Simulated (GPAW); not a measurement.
The system is AlPt.

```
Pt Al
1.0
     3.09155    0.00000    0.00000
     0.00000    3.09155    0.00000
     0.00000    0.00000    3.09155
Pt Al
1 1
Direct
  0.50000 0.50000 0.50000
  0.00000 0.00000 0.00000
```

Measurements of this composition are mostly on another form, of space group No. 198.

| Item | Value |
| --- | --- |
| Program | GPAW 26.7.0 |
| Task | relaxation of cell and atoms |
| Functional | PBEsol |
| Potentials or basis | PAW data sets generated in the run's folder for this functional |
| Cutoff | 600 eV |
| Basis | pw |
| k mesh | 9 × 9 × 9 |
| Occupations | fermi-dirac, width 0.05 eV |
| Spin | no spin polarisation |

At the start: pressure -5.2 GPa; volume 14.77 Å³/atom.

Problem. Where does the relaxation end?

Solution. Over 3 steps the energy falls by 6.7 meV/atom and the volume is 14.36 Å³/atom (-2.8 %); space group Pm-3m (No. 221, to 0.05 Å).

The path:
| step | energy change (eV) | largest force (eV/Å) | pressure (GPa) | volume (Å³) |
| --- | --- | --- | --- | --- |
| 1 | 0.0000 | 0.0000 | -5.20 | 29.55 |
| 2 | -0.0081 | 0.0000 | -3.35 | 29.25 |
| 3 | -0.0134 | 0.0000 | 0.14 | 28.72 |

Final structure:
```yaml
crystal:
  lattice:
    - [3.06248, 0.00000, 0.00000]
    - [0.00000, 3.06248, 0.00000]
    - [0.00000, 0.00000, 3.06248]
  atoms:
    - { symbol: Pt, position: [0.50000, 0.50000, 0.50000] }
    - { symbol: Al, position: [0.00000, 0.00000, 0.00000] }
```

Caveat: the real-space grid changes only in steps as the cell moves.

Cost: the PBEsol cell relaxation behind this (2 atoms in its input) needed 23 s on one thread of Intel Xeon 6975P-C (Granite Rapids). The host was shared with other jobs.
